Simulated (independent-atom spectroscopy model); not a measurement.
## Core-loss edges of NaZnP

Material: NaZnP, density 3.572 g/cm³ (from a DFT-relaxed cell). Calculated core-loss signals from Born partial cross sections, each subshell integrated from its own tabulated edge; fine structure, white lines and giant resonances are missing. The tabulated P 2p energy lies about 5 eV above that of elemental phosphorus, near the values of phosphates. Listed are K, p, d and f edges from 35 to 3200 eV; where a pair is split by more than 0.35 of the window only the lower edge is given, and overlap of windows is ignored.

Conditions: 100 keV beam, collection semi-angle 50 mrad, window 50 eV.

```
edge (eV)  assignment  relative intensity  cross section (b)
       89     Zn M2,3                33.9              22000
      135      P L2,3               100.0              64900
     1022       Zn L3                 1.2                786
     1071        Na K                0.52                335
     2146         P K               0.090               58.4
```
